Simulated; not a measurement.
GePd under strain: Electric field gradients

The cell is a structure deposited in the COD, relaxed with PBE at fixed cell and then changed (z compressed by 2 %, ions relaxed).

```yaml
crystal:
  lattice:
    - [5.78200, 0.00000, 0.00000]
    - [0.00000, 3.48100, 0.00000]
    - [0.00000, 0.00000, 6.13382]
  atoms:
    - { symbol: Ge, position: [0.81784, 0.75000, 0.57736] }
    - { symbol: Ge, position: [0.18216, 0.25000, 0.42264] }
    - { symbol: Ge, position: [0.68216, 0.25000, 0.07736] }
    - { symbol: Ge, position: [0.31784, 0.75000, 0.92264] }
    - { symbol: Pd, position: [0.99221, 0.75000, 0.18776] }
    - { symbol: Pd, position: [0.00779, 0.25000, 0.81224] }
    - { symbol: Pd, position: [0.50779, 0.25000, 0.68776] }
    - { symbol: Pd, position: [0.49221, 0.75000, 0.31224] }
```

Atom numbers follow the list; atoms alike are taken as one site, whose name carries the number of the first.

Computed with an electronic-structure code: DFT, PBE, plane waves and PAW, scalar-relativistic, 420 eV cutoff, Γ-centred 8×13×8 k-points, Fermi–Dirac smearing 0.05 eV.

V_zz is the principal component of the electric field gradient with the largest magnitude, η = (V_xx − V_yy)/V_zz and C_Q = eQV_zz/h.

⁷³Ge: I = 9/2, Q = -196.0 mb; ¹⁰⁵Pd: I = 5/2, Q = 660.0 mb. Q values from Pyykkö, Mol. Phys. 116, 1328 (2018).

Task: What field gradients does the calculation give at each kind of site?

Result: 

```csv
site,atoms (order as listed),first shell,"V_xx, V_yy, V_zz (10²¹ V/m²)",η,C_Q (MHz)
Ge,"1, 2, 3, 4","6 Pd at 2.49–2.59 Å, 2 Ge at 2.89 Å","2.24, 3.61, -5.85",0.23,27.7
Pd,"5, 6, 7, 8","6 Ge at 2.49–2.59 Å, 4 Pd at 2.89–2.99 Å","0.52, 1.86, -2.38",0.57,-37.9
```

With no gap above 0.1 eV, as in a metal, the gradients can converge slowly in k. Without spin–orbit coupling (the program notes it for Pd) the gradients can shift by some per cent, and by up to a factor of two, as the program warns. With these PAW files V_zz is typically within 2 to 3 % of all-electron values, but misses above 10 % occur on Pd. At this changed cell the PBE pressure is 11 GPa.

Time and hardware: the run behind this (8 atoms in its input) took 3.3 min of wall time on one thread of Intel Xeon Platinum 8488C (Sapphire Rapids), with a peak memory of 1.5 GiB. The command was `dft run input.yaml --threads 1 --pin off --max-ram 3072MiB --backend cpu --events-out ev --progress --plain --runs-dir out`. The host was shared, and the program was a development build.
